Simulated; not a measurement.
# GaP (F-43m): Sc in place of Ga, part 2 of 2

Aim: put Sc in place of Ga into a supercell of GaP (F-43m) with 32 atoms, relax the atoms and find what it costs and how the neighbours respond.

DFT PBEsol, scalar-relativistic, plane waves, PAW. The steps go on from the part before.

### Step 3. More of the same log: Sc_Ga, charge +0, atoms relaxed at the host's cell

Output, continued:

```text
  atom  13  Ga    -0.00826218    -0.01010656     0.01010656
  atom  14  Ga     0.01010656    -0.00826218    -0.01010656
  atom  15  Ga    -0.01010656    -0.01010656     0.00826218
  atom  16  Ga     0.00826218     0.01010656     0.01010656
  atom  17  P      0.00350534    -0.00350534    -0.00350534
  atom  18  P      0.00550388     0.00726444    -0.00726444
  atom  19  P     -0.00726444     0.00550388     0.00726444
  atom  20  P     -0.00350534     0.00350534    -0.00350534
  atom  21  P      0.00350534     0.00350534     0.00350534
  atom  22  P      0.00726444     0.00726444    -0.00550388
  atom  23  P     -0.00726444     0.00726444     0.00550388
  atom  24  P      0.00726444    -0.00550388     0.00726444
  atom  25  P     -0.00726444    -0.00550388    -0.00726444
  atom  26  P      0.00726444     0.00550388    -0.00726444
  atom  27  P      0.00726444    -0.00726444     0.00550388
  atom  28  P     -0.00550388     0.00726444     0.00726444
  atom  29  P     -0.00726444    -0.00726444    -0.00550388
  atom  30  P     -0.00350534    -0.00350534     0.00350534
  atom  31  P      0.00550388    -0.00726444     0.00726444
  atom  32  P     -0.00550388    -0.00726444    -0.00726444
  max |Σ_I F_I| component: 9.54e-18 eV/Å
--- Band table (eV) ---
  k-point 0: bands = ["-41.7221", "-20.4961", "-20.4961", "-20.4961", "-7.5013", "-7.5000", "-7.5000", "-7.5000", "-7.4972", "-7.4972", "-7.4972", "-7.4969", "-7.4969", "-7.4799", "-7.4799", "-7.4799", "-7.4443", "-7.4381", "-7.4381", "-7.4381", "-7.3882", "-7.3882", "-7.3882", "-7.3867", "-7.3867", "-7.3848", "-7.3848", "-7.3848", "-7.3692", "-7.3692", "-7.3664", "-7.3664", "-7.3664", "-7.3641", "-7.3641", "-7.3641", "-7.3583", "-7.3583", "-7.3583", "-7.3576", "-7.3462", "-7.3429", "-7.3429", "-7.3429", "-7.3403", "-7.3403", "-7.3386", "-7.3386", "-7.3386", "-7.3177", "-7.3177", "-7.3177", "-7.3177", "-7.3177", "-7.3177", "-7.3155", "-7.3155", "-7.3155", "-7.3147", "-7.3147", "-7.3115", "-7.2952", "-7.2952", "-7.2952", "-7.2947", "-7.2947", "-7.2947", "-7.2946", "-7.2938", "-7.2938", "-7.2938", "-7.2916", "-7.2916", "-7.2654", "-7.2654", "-7.2654", "-7.2593", "-7.2593", "-7.2593", "-4.6484", "-4.6484", "-4.6484", "-4.3423", "-3.0075", "-3.0075", "-3.0075", "-3.0028", "-3.0028", "-3.0025", "-3.0025", "-3.0025", "-2.8178", "-2.8178", "-2.8178", "-2.3695", "0.9103", "0.9103", "0.9207", "0.9207", "0.9207", "0.9360", "0.9360", "0.9360", "1.0880", "1.0880", "1.0880", "2.5544", "3.2318", "3.2318", "3.2318", "3.5459", "3.7939", "3.7939", "3.7939", "3.8226", "3.8226", "3.8226", "3.8299", "3.8299", "4.1406", "4.1406", "4.1406", "5.0241", "5.0241", "5.0295", "5.0468", "5.0468", "5.0468", "5.1217", "5.1368", "5.1368", "5.1368", "5.4685", "5.4685", "5.4685", "6.4386", "6.4386", "6.4778", "6.4778", "6.4778", "6.4975", "6.4975", "6.4975", "8.6744", "8.6744", "9.1614", "9.1614", "9.1614", "9.3293", "9.3293", "9.3293", "9.3593", "9.4512", "9.4512", "9.4512", "9.5879", "9.5879", "9.5879", "10.5744", "10.5744", "10.7009", "10.7009", "10.7009", "10.8858", "11.8144", "11.8144", "11.8144", "11.9108", "11.9108", "11.9613", "11.9613", "11.9613", "12.2040", "12.2040", "12.2040"]
  k-point 1: bands = ["-41.7221", "-20.4961", "-20.4961", "-20.4961", "-7.5106", "-7.5106", "-7.5076", "-7.4969", "-7.4929", "-7.4929", "-7.4913", "-7.4891", "-7.4797", "-7.4793", "-7.4793", "-7.4764", "-7.4633", "-7.4478", "-7.4478", "-7.4185", "-7.3919", "-7.3919", "-7.3827", "-7.3825", "-7.3808", "-7.3808", "-7.3782", "-7.3781", "-7.3771", "-7.3771", "-7.3768", "-7.3738", "-7.3738", "-7.3737", "-7.3703", "-7.3570", "-7.3550", "-7.3528", "-7.3522", "-7.3522", "-7.3511", "-7.3511", "-7.3436", "-7.3413", "-7.3407", "-7.3407", "-7.3347", "-7.3317", "-7.3317", "-7.3306", "-7.3251", "-7.3216", "-7.3188", "-7.3188", "-7.3113", "-7.3104", "-7.3104", "-7.3104", "-7.3044", "-7.3040", "-7.3032", "-7.3032", "-7.3026", "-7.3005", "-7.3005", "-7.2980", "-7.2950", "-7.2950", "-7.2938", "-7.2915", "-7.2906", "-7.2906", "-7.2903", "-7.2675", "-7.2657", "-7.2655", "-7.2601", "-7.2592", "-7.2585", "-5.0983", "-4.1753", "-4.1266", "-4.1266", "-3.9181", "-3.4127", "-3.3792", "-3.3792", "-3.2854", "-3.0013", "-2.7330", "-2.6828", "-2.6828", "-2.3838", "-2.2658", "-2.2658", "0.3926", "0.5039", "0.8272", "0.8451", "0.8451", "0.8861", "0.9813", "1.0032", "1.0032", "1.4068", "2.2339", "2.7485", "2.7747", "2.7747", "3.1423", "3.2327", "3.2997", "3.2997", "3.8409", "3.9126", "4.0569", "4.0569", "4.2160", "4.6570", "4.6570", "4.6638", "4.6855", "4.6855", "4.6984", "4.7479", "4.7814", "4.7990", "4.7990", "5.0172", "5.1208", "5.1208", "5.5051", "5.8396", "5.8457", "5.8820", "5.8820", "5.9099", "5.9812", "5.9922", "6.1559", "6.1559", "6.5483", "6.5483", "8.5512", "8.9662", "9.0114", "9.2639", "9.2639", "9.3223", "9.7539", "9.7816", "9.7816", "9.9710", "10.1448", "10.1448", "10.1522", "10.2076", "10.4471", "10.4513", "10.5868", "10.6216", "10.6216", "10.7469", "10.9654", "11.1268", "11.1381", "11.1381", "11.2147", "11.2620", "11.4795", "11.4795", "11.8540", "11.8540", "11.8769", "12.0628"]
--- Relaxed structure (3 steps of the walk, 3 accepted, 0 SCFs on fresh bases) ---
  F+E_penalty+E_count = -70113.40311183 eV   max|allowed force component| = 1.011e-2 eV/Å
  atoms:
    - { symbol: Sc, position: [0.25, 0.25, 0.5] }
    - { symbol: Ga, position: [0.5024310422103702, 0.25, 0.24734863071192356] }
    - { symbol: Ga, position: [0.75, 0.25, 0.0] }
    - { symbol: Ga, position: [-0.0026513692880764583, 0.50243104221037, 0.49999999999999994] }
    - { symbol: Ga, position: [0.25, 0.5024310422103702, 0.24734863071192356] }
    - { symbol: Ga, position: [-0.002651369288076466, 0.24999999999999994, 0.75243104221037] }
    - { symbol: Ga, position: [0.75, 0.75, 0.5] }
    - { symbol: Ga, position: [0.5026513692880765, 0.5026513692880765, 0.005082411498446538] }
    - { symbol: Ga, position: [0.7550824114984465, 0.5026513692880765, 0.7526513692880764] }
    - { symbol: Ga, position: [-0.0024310422103701046, 0.7449175885015535, 0.24756895778962995] }
    - { symbol: Ga, position: [0.50243104221037, -0.0026513692880764574, 0.49999999999999994] }
    - { symbol: Ga, position: [0.25, 0.75, 0.0] }
    - { symbol: Ga, position: [0.7449175885015535, -0.0024310422103701046, 0.24756895778962995] }
    - { symbol: Ga, position: [0.5026513692880765, 0.7550824114984465, 0.7526513692880764] }
    - { symbol: Ga, position: [-0.002431042210370079, -0.0024310422103700794, -0.005082411498446536] }
    - { symbol: Ga, position: [0.24999999999999994, -0.002651369288076466, 0.75243104221037] }
    - { symbol: P, position: [0.25, -0.015054382478401684, 0.5] }
    - { symbol: P, position: [0.49752593190487604, -0.0009978652392592657, 0.2490021347607407] }
    - { symbol: P, position: [0.7514762028558647, 0.00247406809512396, 0.0014762028558646945] }
    - { symbol: P, position: [-0.015054382478401684, 0.25, 0.5] }
    - { symbol: P, position: [0.25, 0.25, 0.23494561752159832] }
    - { symbol: P, position: [-0.0009978652392593212, -0.0009978652392593212, 0.747525931904876] }
    - { symbol: P, position: [0.7485237971441354, 0.5009978652392593, 0.5] }
    - { symbol: P, position: [0.5009978652392593, 0.25, -0.001476202855864639] }
    - { symbol: P, position: [0.7485237971441354, 0.25, 0.7509978652392593] }
    - { symbol: P, position: [-0.0009978652392592657, 0.49752593190487604, 0.2490021347607407] }
    - { symbol: P, position: [0.5009978652392593, 0.7485237971441354, 0.5] }
    - { symbol: P, position: [0.25, 0.5009978652392593, -0.001476202855864639] }
    - { symbol: P, position: [0.7514762028558646, 0.7514762028558646, 0.2524740680951239] }
    - { symbol: P, position: [0.5150543824784017, 0.5150543824784017, 0.7650543824784017] }
    - { symbol: P, position: [0.00247406809512396, 0.7514762028558647, 0.0014762028558646945] }
    - { symbol: P, position: [0.25, 0.7485237971441354, 0.7509978652392593] }
```

It took 23 s on 8 threads of Arm Neoverse V1, shared host; peak memory 1.5 GiB.

Step by step:

| step | energy from step 1 (eV/cell) | largest force component (eV/Å) |
| --- | --- | --- |
| 1 | 0.0000 | 1.0697 |
| 2 | -0.5096 | 0.0791 |
| 3 | -0.5148 | 0.0101 |

Step 1 is the start.

The largest move, 0.14 Å, is shared by several atoms, P21 among them.

Result: free energy -70113.403 eV, gap on the mesh 2.00 eV.

Density in a lattice plane of the grid's cell (edges 9.42 and 9.42 Å, at 0.250 of the third edge), which holds Sc and Ga and P.

Values in e/Å³, 12 rows by 12 columns:
```
 0.04  0.09  0.06  0.03  0.11  0.53  0.57  0.29  0.44  0.77  0.24  0.06
 0.75  0.44  0.09  0.03  0.06  0.11  0.07  0.06  0.29  0.81  0.53  0.25
51.44  0.58  0.05  0.02  0.03  0.03  0.01  0.07  0.57  0.00  0.78  0.84
 0.71  0.21  0.06  0.03  0.06  0.05  0.03  0.11  0.53  0.56  0.26  0.45
 0.79  0.48  0.17  1.29  0.51  0.06  0.03  0.06  0.11  0.07  0.07  0.36
 0.08  0.71  1.28  7.41  1.29  0.03  0.02  0.03  0.03  0.02  0.12  0.65
 0.56  0.22  0.51  1.28  0.17  0.06  0.05  0.09  0.06  0.03  0.16  0.59
 0.07  0.05  0.22  0.71  0.48  0.21  0.58  0.44  0.09  0.03  0.07  0.11
 0.01  0.07  0.56  0.08  0.79  0.71 51.44  0.75  0.04  0.00  0.02  0.03
 0.03  0.11  0.59  0.65  0.36  0.45  0.84  0.25  0.06  0.05  0.09  0.06
 0.02  0.07  0.16  0.12  0.07  0.26  0.78  0.53  0.24  0.65  0.44  0.09
 0.00  0.03  0.03  0.02  0.07  0.56  0.00  0.81  0.77 52.31  0.65  0.05
```
Columns run along the first of these edges and rows up along the second, over one cell in 12 and 12 even steps from the bottom left corner. Atoms in the plane (fractional): Sc at (0.25, 0.50), Ga at (0.50, 0.25), Ga at (0.75, 0.00), Ga at (1.00, 0.75), P at (0.98, 0.50), P at (0.25, 0.23), P at (0.50, 1.00), P at (0.75, 0.75).

ELF in the same plane.

Ten even steps from '0' (0.00) to '9' (0.92):
```
000000003783179520023200
122210003788775323466421
222210002455421268998742
002210000110001488439942
502210000000002670029720
122210000000003783289420
466520000000003787765323
998821441000002455311379
369817776000000010002687
079555068000000000005860
399157671000000000016871
784013335521122210015777
430037999742222210002454
001589878842112210000110
002672009830502210000000
003671069620022210000000
003688887323466421122210
002577642258998742222210
000122100378448942002210
000000001670019820502210
```
Columns run along the first of these edges and rows up along the second, over one cell in 24 and 20 even steps from the bottom left corner. Atoms in the plane (fractional): Sc at (0.25, 0.50), Ga at (0.50, 0.25), Ga at (0.75, 0.00), Ga at (1.00, 0.75), P at (0.98, 0.50), P at (0.25, 0.23), P at (0.50, 1.00), P at (0.75, 0.75).

Both are smooth fields of the valence electrons: close to the nuclei they are not physical.

The highest ELF values outside the cores: 0.93 on the P–Sc line, 0.9 Å from P; 0.93 in the shell around P, 0.7 Å from P; 0.91 on the P–Ga line, 0.8 Å from P.

### Step 4. How the shell moved

| state | neighbours of the first change (round the atom where it ends) | largest move from the ideal sites (Å) | cell moment (μB) | gap on the mesh (eV) |
| --- | --- | --- | --- | --- |
| ideal sites | 4 P at 2.35 Å |  | 0.00 |  |
| charge 0 | 4 P at 2.50 Å | 0.14 | 0.00 | 2.00 |

### Step 5. Results

What follows sums up all 2 parts.

| quantity | value |
| --- | --- |
| formation energy, neutral | -0.35 eV |
| largest move, neutral | 0.14 Å |

In words: With atoms taken from and given to the elements' standard states, the neutral defect gains 0.35 eV; that is one limit of the chemical potentials, and it holds no correction for gases. A gain means that this limit lies outside the range in which the host is stable, or that the atom binds strongly. In the neutral cell the 4 nearest neighbours move out by 0.14 Å on average. A cell of 32 atoms is small: the defect feels its images, and no test of size was made.
